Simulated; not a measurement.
A 5-atom cell of PbHfO3 (Pm-3m) from a materials database, relaxed with r2SCAN: it is cubic, Pm-3m (No. 221); a = 4.132 Å in the conventional setting, 14.11 Å³ an atom. Hf is surrounded by 6 O at 2.07 Å; Pb is surrounded by 12 O at 2.92 Å; O is surrounded by 2 Hf at 2.07 Å and 4 Pb at 2.92 Å. The primitive cell holds 5 atoms in 70.55 Å³. No spin polarisation and no zero-point or thermal motion.

Computed values: HSE06 (4×4×4) gives a least gap of 3.50 eV, direct. r2SCAN's ε∞ is 6.01.

Q: What is the density?

A: The cell holds 1 Hf, 1 Pb, 3 O: M = 1×178.490 + 1×207.200 + 3×15.999 = 433.69 u in V = 70.55 Å³. ρ = 1.66054 × M/V = 1.66054 × 433.69/70.55 = 10.208 g/cm³, for the static r2SCAN lattice.

Q: At what wavelength does absorption set in by HSE06, excitons left aside?

A: λ = 1239.84 eV nm/E: 354 nm for the least gap.

Q: What refractive index and reflectivity at normal incidence follow, below the gap and above the phonons?

A: n = √6.01 = 2.452; R = ((n − 1)/(n + 1))² = (1.452/3.452)² = 17.7 % a face.

Spin-orbit coupling is left out; in compounds of Pb, Bi, Tl or Hg it can lower a gap by up to about 1 eV, split its edges or invert the bands.

The meshes of the hybrids are coarse, so their gaps aren't converged to the digits shown.

Run times: 5 timed runs behind this (inputs of 5 atoms) needed 2 to 41 s of wall time each (median 10 s), on 4 threads of Arm Neoverse V1. For example: r2SCAN relaxation, 10 s; HSE06 single point, 37 s. This isn't a like-for-like benchmark. The hosts were shared, so the times are rough. The program was a development build.
